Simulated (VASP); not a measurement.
Wanted: the native input for a VASP 6.6.1 run.

| Quantity | Value |
| --- | --- |
| Task | single point |
| Functional | PBE |
| Potentials or basis | VASP PAW PBE potentials, release 64 (Cl, H) |
| Cutoff | 520 eV |
| k mesh | 9 × 9 × 9 |
| Occupations | fermi-dirac, width 0.05 eV |
| Spin | no spin polarisation |
| Further INCAR settings | ALGO = Normal; EDIFF = 1e-07; NBANDS = 11 |

The structure of HCl lies in POSCAR:

```
HCl
1.0
    0.0000000000      2.6750000000      2.8550000000
    2.5150000000      0.0000000000      2.8550000000
    2.5150000000      2.6750000000      0.0000000000
Cl H
1 1
Direct
    0.5000000000      0.5000000000      0.5000000000
    0.0000000000      0.0000000000      0.0000000000
```

The input as run:

INCAR

```
SYSTEM = HCl
ALGO = Normal
EDIFF = 1E-7
ENCUT = 520
GGA = PE
ISIF = 2
ISMEAR = -1
LASPH = .TRUE.
LCHARG = .FALSE.
LREAL = .FALSE.
LWAVE = .FALSE.
NBANDS = 11
NELM = 100
PREC = Accurate
SIGMA = 0.05
```

KPOINTS

```
k-points
0
G
  9 9 9
  0 0 0
```

Potentials or basis: VASP PAW PBE potentials, release 64 (Cl, H).

Command:

```console
$ cat potpaw_PBE.64/Cl/POTCAR potpaw_PBE.64/H/POTCAR > POTCAR
$ mpirun -np 1 vasp_std > vasp.out
```

It gave:

```
Pressure               : -9.3 GPa
Band gap on the k mesh : none (metal or under the smearing width)
```

Run time: 35 s on 1 thread of Intel(R) Xeon(R) Platinum 8488C (Sapphire Rapids) (shared host), peak memory 0.18 GiB.
